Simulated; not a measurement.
TaSeS:

```xyz
3
Lattice="3.4333 0.0000 0.0000 -1.7167 2.9733 0.0000 0.0000 0.0000 6.3999" Properties=species:S:1:pos:R:3 pbc="T T T"
Ta    0.0000    0.0000    0.0678
Se    1.7167    0.9911    4.7610
S     0.0000    1.9822    1.5712
```

The cell comes from a database or a generator and needn't be the stable form of this composition.

Base run:

* Program: an electronic-structure code
* Functional: PBEsol
* Potentials or basis: built-in PAW
* Cutoff: 420 eV
* Density cutoff: 1680 eV
* k mesh: 9 × 9 × 4
* Occupations: fermi-dirac, width 0.05 eV
* Spin: no spin polarisation
* Hubbard terms: Ta d U = 2 eV

Its results: band gap on the k mesh none (metal or under the smearing width); pressure -3.5 GPa; largest force 0.393 eV/Å.

The run is repeated on the same cell with these changes: hubbard terms from Ta d U = 2 eV to none; hubbard projectors from ortho-atomic (the default) to none. What comes out?

Band gap on the k mesh none (metal or under the smearing width); pressure -4.4 GPa; largest force 0.425 eV/Å.

Caveats: this functional lacks dispersion, which binds the layers, so the pressure and a relaxed spacing across them are unreliable; the PAW data sets come from PBE, with cores solved anew for the run's functional, which leaves a small shift of forces and pressure; U without spin polarisation on a metal has little footing (some runs).

Not every run made on this cell is shown here.

Wall-clock times with 3 atoms in the input: PBEsol band structure, 22 s; PBEsol+U band structure, 24 s. They ran on 2 threads of Intel Xeon at 2.5 GHz (Skylake/Cascade Lake). Launch command: `dft run input.yaml --threads 2 --pin off --max-ram 5632MiB --backend cpu --events-out ev --progress --plain --runs-dir out`. Each time covers all that its run computed. The hosts were shared, so the times are rough. The program was a development build.
